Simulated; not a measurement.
# ZnPt: the effect of strain

The system is ZnPt.

```
Pt Zn
1.0
     2.74944    0.00000    0.00000
     0.00000    2.74944    0.00000
     0.00000    0.00000    3.51000
Pt Zn
1 1
Cartesian
  0.0000 0.0000 0.0000
  1.3747 1.3747 1.7550
```

Alike in all runs:

```yaml
Program: an electronic-structure code
Task: single point
Functional: PBEsol
Potentials_or_basis: built-in PAW
Cutoff: "420 eV (not typed: the program's choice for these potentials)"
k_mesh: 8 × 8 × 6
Occupations: fermi-dirac, width 0.05 eV
Spin: no spin polarisation
Kind_of_strain: biaxial
```

Task: One run gave: pressure -2.2 GPa. Which strain did it use?
A. 0.02
B. -0.02
C. -0.04
D. 0.04
E. -0.01

Result: E.

```tsv
strain	pressure (GPa)
-0.04	12.2
-0.02	2.1
-0.01	-2.2
0	-5.9
0.01	-9.2
0.02	-12.1
0.04	-16.9
```

Caveats: the PAW data sets come from PBE, with cores solved anew for the run's functional, which leaves a small shift of forces and pressure.

Timing: 7 timed runs behind this (PBEsol single point; inputs of 2 atoms) needed 0.44 to 0.5 s of wall time each (median 0.47 s), on 2 threads of AMD EPYC 9R45 (Zen 5). The hosts were shared, and the program was a development build.
